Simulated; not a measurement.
**Ca: the effect of target pressure**

Crystal: Ca.

```
Ca
1.0
    -2.09649    2.10173    2.44535
     2.09649   -2.10173    2.44535
     2.09649    2.10173   -2.44535
Ca
1
Direct
  0.50000 0.50000 0.00000
```

This isn't the form of Ca at room conditions, which is fcc.

Alike in all runs:

- Program: an electronic-structure code
- Task: relaxation of cell and atoms
- Functional: PBEsol
- Potentials or basis: built-in PAW
- Cutoff: 420 eV (not typed: the program's choice for these potentials)
- k mesh: 9 × 9 × 9
- Occupations: fermi-dirac, width 0.05 eV
- Spin: no spin polarisation

Each run relaxes the cell or the atoms first.

```csv
target pressure,relaxed volume (Å³/atom)
0 GPa,40.60
2 GPa,36.82
5 GPa,32.84
10 GPa,28.63
20 GPa,24.00
30 GPa,?
```

Question: What does the run with target pressure 30 GPa give?

Answer: Relaxed volume 21.07 Å³/atom.

Worked out: In Murnaghan's law V^(-B') rises as a straight line in P. The other rows fit best with B' = 2.6, V0 = 40.56 Å³/atom and B0 = 18 GPa, which gives 21.23 Å³/atom at 30 GPa, against the run's 21.07.

Caveats: the plane-wave basis is chosen anew once the cell has moved, so the energies of steps on either side of that aren't comparable; the PAW data sets come from PBE, with cores solved anew for the run's functional, which leaves a small shift of forces and pressure; the volume moved by over 15 % (some runs).

Timing: 6 timed runs behind this (PBEsol cell relaxation) took 3.5 to 6.4 s of wall time each (median 5.5 s), on 2 threads of AMD EPYC 9R45 (Zen 5). Launch command: `dft run input.yaml --threads 2 --pin off --max-ram 5632MiB --backend cpu --events-out ev --progress --plain --runs-dir out`. The hosts were shared, so the times are rough. The program was a development build.
